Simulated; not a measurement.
**SnS under strains and displacements**

These are results of DFT PBE, scalar-relativistic, plane waves, PAW, not measurements.

Plane waves to 420 eV, a k mesh through Γ of 10×10×10 on the computed 2-atom cell and Gaussian smearing (0.05 eV); no spin polarisation.

Reference cell:

```
Sn S
1.0
     0.00000    3.26514    3.26514
     3.26514    0.00000    3.26514
     3.26514    3.26514    0.00000
Sn S
1 1
Cartesian
  0.0000 0.0000 0.0000
  4.8977 4.8977 4.8977
```

Each variant moves atoms of this cell by the vectors given, if any (Å), and then applies a symmetric strain (tensor components, Cartesian axes). The reference cell isn't relaxed at this level. Energies are per atom at zero smearing, counted from the lowest variant. Pressure is positive in compression.

1. strain (xx yy zz yz xz xy, %) 3.57 2.78 5.29 -1.99 0.07 -2.00; moves: Sn1 (-0.004, 0.004, 0.030); S2 (0.004, -0.004, -0.030)
2. strain (xx yy zz yz xz xy, %) 2.23 2.23 2.23 0.00 0.00 0.00
3. strain (xx yy zz yz xz xy, %) -2.73 -3.81 -2.73 0.80 -1.00 0.80; moves: Sn1 (-0.042, -0.007, -0.042); S2 (0.042, 0.007, 0.042)
4. strain (xx yy zz yz xz xy, %) -4.83 -4.83 -1.83 0.00 0.00 0.00
5. strain (xx yy zz yz xz xy, %) -3.20 -3.20 -3.20 0.00 0.00 0.00

```tsv
result	ΔE (meV/atom)	P (GPa)	largest force (eV/Å)	gap on mesh (eV)
A	20.9	3.79	0.27	0
B	29.6	-3.28	0.09	0.51
C	36.5	4.88	0.00	0
D	0.0	-2.10	0.00	0.43
E	20.2	3.95	0.00	0
```

**Question.** Which variant gave which result?

**Answer.** A is 3, B is 1, C is 4, D is 2, E is 5. The pressure falls as the cell grows: from the smallest volume to the largest the variants are 4, 5, 3, 2, 1.

This zinc-blende form isn't the usual stable structure of the compound.

Timing: 5 timed runs behind this (PBE single point; inputs of 2 atoms) took 5.4 to 66 s of wall time each (median 8 s), on one thread (processor not recorded). The program was a development build.
